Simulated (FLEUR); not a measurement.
**MnI2 under changes of volume**

One of the cells (34.071 Å³/atom); the others are scaled copies at fixed shape and fractional positions:

```xyz
3
Lattice="4.1600 0.0000 0.0000 -2.0800 3.6027 0.0000 0.0000 0.0000 6.8200" Properties=species:S:1:pos:R:3 pbc="T T T"
I     2.0800    1.2009    5.1150
I     0.0000    2.4018    1.7050
Mn    0.0000    0.0000    0.0000
```

* Program: FLEUR MaX-R8.1 (later development tree)
* Functional: PBE
* Potentials or basis: all-electron
* Basis: FLAPW
* Kmax: 4.1 1/bohr
* k mesh: 7 × 7 × 4
* Occupations: fermi-dirac, width 0.05 eV
* Spin: collinear spin, ferromagnetic start
* Starting moments: [0.0, 0.0, 4.001] μB

| volume (Å³/atom) | energy over the lowest point (meV/atom) | gap on the mesh (eV) |
| --- | --- | --- |
| 32.026 | 7.62 | 0.96 |
| 32.708 | 2.21 | 1.04 |
| 33.389 | 0.00 | 1.11 |
| 34.071 | 0.65 | 1.18 |
| 34.752 | 3.82 | 1.24 |
| 35.433 | 9.28 | 1.29 |
| 36.115 | ? | ? |

Q: What does the run at 36.115 Å³/atom give?

A: Energy over the lowest point 16.77 meV/atom; gap on the mesh 1.34 eV.

Worked out: A Birch-Murnaghan fit of order 3 (a polynomial in V^(-2/3)) to the other rows has its minimum at 33.57 Å³/atom with B0 = V·E''(V) = 32 GPa and B' = 4.6 at fixed shape and positions, which overstates the stiffness. It gives 16.77 meV/atom at 36.115 Å³/atom, against the run's 16.77. A parabola through the other rows of the gap, of slope 2.36 eV per unit of ln V there, extrapolates to 1.34 eV, against the run's 1.34.

Energies are extrapolated to zero smearing.

Caveats: spin-orbit coupling is left out, which moves the levels of the heavy elements; an odd mesh through Γ misses points on the zone boundary, where band edges often lie; this functional lacks dispersion, which binds the layers, so the pressure and a relaxed spacing across them are unreliable.

Cost: 7 timed runs behind this (PBE equation of state; inputs of 3 atoms) needed 3.6 to 4.6 min of wall time each (median 4.1 min), on one thread of Intel Xeon 6975P-C (Granite Rapids). Launch command: `inpgen -f crystal.txt -profile fastHighL; fleur_MPI`. The hosts were shared with other jobs.
